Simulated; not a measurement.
# WO$_{2}$ at several levels of theory

One geometry, relaxed with PBE, and single points on it; plane waves with PAW potentials, scalar-relativistic unless the row names spin-orbit coupling. No spin polarisation. +U rows take U_eff W 6.20 eV on the d shells. Meshes are on the primitive cell of 6 atoms. Gaps are the least over mesh and band path; pressure is positive in compression. Smearing is Gaussian, 0.10 eV.

Space group P4_2/mnm (No. 136). a = 4.997 Å, b = 4.997 Å, c = 2.700 Å, α = 90.00°, β = 90.00°, γ = 90.00°
```json
{"atom": "W", "site": "2a", "symmetry": "m.mm", "x": "0.0000", "y": "0.0000", "z": "0.0000"}
{"atom": "O", "site": "4f", "symmetry": "m.2m", "x": "0.2804", "y": "0.2804", "z": "0.0000"}
```

```tsv
level	cutoff (eV)	k mesh	gap (eV)	pressure (GPa)	rough cost with bands (core-min)
PBE	420	8×8×14	0	0.0	2.1
r2SCAN	500	8×8×14	0	-6.6	3
PBE+U	420	8×8×14	0	4.8	2.3
PBE with spin-orbit coupling	420	8×8×14	0	0.2	4
PBEsol	420	8×8×14	0	-8.3	2.2
```

Spin-orbit coupling is left out except in a row that names it, which matters for the bands of heavy elements. Spin polarisation was left out, and a magnetic state may lie lower.

Hardware for the timed runs behind this: one thread of Arm Neoverse V1. The hosts were shared, and the program was a development build.
